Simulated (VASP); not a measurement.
**CaTl: equation of state with PBE**

Crystal: CaTl.

```
Tl Ca
1.0
     3.84700    0.00000    0.00000
     0.00000    3.84700    0.00000
     0.00000    0.00000    3.84700
Tl Ca
1 1
Direct
  0.50000 0.50000 0.50000
  0.00000 0.00000 0.00000
```

```yaml
Program: VASP 6.6.1
Task: equation of state
Functional: PBE
Potentials_or_basis: VASP PAW PBE potentials, release 64 (Tl_d, Ca_sv)
Cutoff: 520 eV
k_mesh: 7 × 7 × 7
Occupations: fermi-dirac, width 0.05 eV
Spin: no spin polarisation
```

| Item | Value |
| --- | --- |
| Equilibrium volume | 29.50 Å³/atom |
| Bulk modulus | 32 GPa |
| Pressure derivative of the bulk modulus | 5.0 |

Energy against volume, from the lowest point:
| volume (Å³/atom) | energy (meV/atom) |
| --- | --- |
| 26.759 | 31.00 |
| 27.328 | 18.66 |
| 27.897 | 9.74 |
| 28.467 | 3.86 |
| 29.036 | 0.72 |
| 29.605 | 0.00 |
| 30.175 | 1.40 |

All runs of the series together: 80 s on 1 thread of Intel(R) Xeon(R) Platinum 8559C (Emerald Rapids) (shared host).

The run has no spin-orbit coupling, so splittings on Tl are missing. Zero-point motion and thermal expansion aren't in these numbers.
